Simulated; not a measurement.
**PdPtAu: how the free axis answers a strain**

PdPtAu, P3m1, a = 2.786 Å, c = 6.907 Å. The structure is a Materials Project entry; whether it is the stable form wasn't checked. The program: PBEsol, PAW, 420 eV, Γ-centred 18×18×6 mesh on 3 atoms, Gaussian smearing 0.10 eV; no spin polarisation. Series: biaxial strain in the a-b plane, c and atoms relaxed; x is the strain in per cent. y is the change of c in per cent of 6.907 Å.

```tsv
x (%)	y (%)
-6.0	?
-4.0	4.40
-2.0	2.17
0.0	0.00
2.0	-2.08
4.0	-4.19
```

Q: Fit y = c1 x + c2 x² to the other rows, say what c1 measures, and predict the missing y.

A: Least squares on the rows shown. y = −1.071 x + 0.006838 x². With no stress along c, c1 = −2C13/C33 = -1.071. At x = -6.0 the fit asked for gives 6.67 %. The run gave 6.66 %, so the fit is 0.01 % too high, within the rms miss on the fitted rows (0.02 %). The form still works here, 25 % of the fitted range beyond its end.

Spin–orbit coupling is left out, which can shift energies with elements as heavy as these.

Wall-clock times with 3 atoms in the input, where recorded: PBEsol single point, 27 s; PBEsol cell relaxation (5 runs), 83 s to 2 min each. They ran on one thread (processor not recorded). The times give a sense of scale, and aren't a controlled comparison. The program was a development build.
